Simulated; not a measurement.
# FeGe: one candidate of a structure search

Aim: relax a trial structure of FeGe and see where it ends.

Method: DFT PBE, scalar-relativistic, plane waves, PAW.

### 1 The system as given

Symmetry: P6/mmm, No. 191, hexagonal system. Conventional cell: a = 4.998 Å, b = 4.998 Å, c = 4.116 Å, α = 90.00°, β = 90.00°, γ = 120.00°. Fe (site symmetry mmm) is surrounded by 4 Fe at 2.50 Å and 6 Ge at 2.50 to 2.51 Å. Ge (site symmetry 6/mmm) has 6 Fe at 2.50 Å as nearest neighbours. Ge (site symmetry -6m2) has 6 Fe at 2.51 Å and 3 Ge at 2.89 Å as nearest neighbours.

Coordinates:

```
CELL_PARAMETERS angstrom
4.99760 0.00000 0.00000
-2.49880 4.32805 0.00000
0.00000 0.00000 4.11576
ATOMIC_POSITIONS crystal
Fe 0.50000 0.00000 0.00000
Fe 0.50000 0.50000 0.00000
Fe 0.00000 0.50000 0.00000
Ge 0.00000 0.00000 0.00000
Ge 0.33333 0.66667 0.50000
Ge 0.66667 0.33333 0.50000
```

The start is a polymorph listed in a database, not an invented cell.

### 2 Probe: one point on a coarse mesh

Contents of input.yaml:

```yaml
crystal:
  lattice:
    - [4.99760243, 0.0, 0.0]
    - [-2.49880121, 4.32805066, 0.0]
    - [0.0, 0.0, 4.11576128]
  atoms:
    - { symbol: Fe, position: [0.5, 0.0, 0.0], spin: 4.0 }
    - { symbol: Fe, position: [0.5, 0.5, 0.0], spin: 4.0 }
    - { symbol: Fe, position: [0.0, 0.5, 0.0], spin: 4.0 }
    - { symbol: Ge, position: [0.0, 0.0, 0.0] }
    - { symbol: Ge, position: [0.33333333, 0.66666667, 0.5] }
    - { symbol: Ge, position: [0.66666667, 0.33333333, 0.5] }
basis:
  ecutwfc: 420
kpoints:
  mp_grid: { grid: [6, 6, 4] }
hamiltonian:
  xc: pbe
scf:
  occupations: { method: gaussian, width: 0.1 }
  lower_state_search: "off"
output:
  forces: true
  stress: true
  eigenvalues: true
  populations: true
magnetization:
  spin_polarized: true
```

Launch:

```sh
$ dft run input.yaml --threads 1 --pin off --max-ram 2560MiB --backend cpu --events-out ev --progress --plain --runs-dir out
```

The session goes on with these runs: final relaxation.

What does the calculation give? Wanted: conventional cell; volume; energy over the elements; gap on the mesh; total moment.

As calculated:

| quantity | value |
| --- | --- |
| symmetry at the end (tolerance 0.05 Å) | space group P6/mmm (No. 191) |
| conventional cell | a = 4.959 Å, b = 4.959 Å, c = 4.054 Å, α = 90.00°, β = 90.00°, γ = 120.00° |
| volume | 14.39 Å³/atom |
| energy over the elements | -0.12 eV/atom |
| gap on the mesh | none (metal) |
| total moment | 4.14 μB/cell |

**Reading.** The space group P6/mmm (No. 191) is kept, and the volume per atom shrinks by 3.0 % from the first guess. It lies below the elements, which doesn't yet make it stable: competing phases were not computed in this session. No finished test with a distortion of lower symmetry is shown, so the end may be a saddle point. Other magnetic orders were not searched. Measured lattice constant a of FeGe: 4.9827 Å (150 K; “Annealing-induced long-range charge density wave order in magnetic kagome FeGe: fluctuations and disordered structure”, 2023, arxiv:2308.09034). This calculation gives 4.959 Å (-0.5 %). 4 values of this kind are on record (4.9827 to 4.995 Å); this one was drawn at random among those near their median, those with a stated uncertainty first. That is the cell relaxed with PBE. A measured lattice constant c of FeGe is 4.04911 Å (150 K; “Discovery of charge density wave in a correlated kagome lattice antiferromagnet”, 2022, arxiv:2203.11467); the calculated 4.054 Å misses it by +0.1 %. 3 values of this kind are on record (4.04911 to 4.053 Å); this one was drawn at random among those near their median, those with a stated uncertainty first. 1 more, off the median of the measured values, is set aside. The calculation is for a static lattice.

**Sources of the measured values.**

“Annealing-induced long-range charge density wave order in magnetic kagome FeGe: fluctuations and disordered structure”, 2023, arxiv:2308.09034 reports, for a bulk crystal of FeGe at 150 K: lattice constant a 4.9827 ± 0.0002 Å.

From “Discovery of charge density wave in a correlated kagome lattice antiferromagnet”, 2022, arxiv:2203.11467, for a bulk crystal of FeGe at 150 K: lattice constant c 4.04911 ± 0.0001 Å.

Wall times with 6 atoms in the input, where recorded: PBE single point, 52 s; PBE cell relaxation, 18 min. They ran on one thread of Intel Xeon at 2.5 GHz (Skylake/Cascade Lake). This isn't a like-for-like benchmark. The hosts were shared, so the times are rough. The program was a development build.
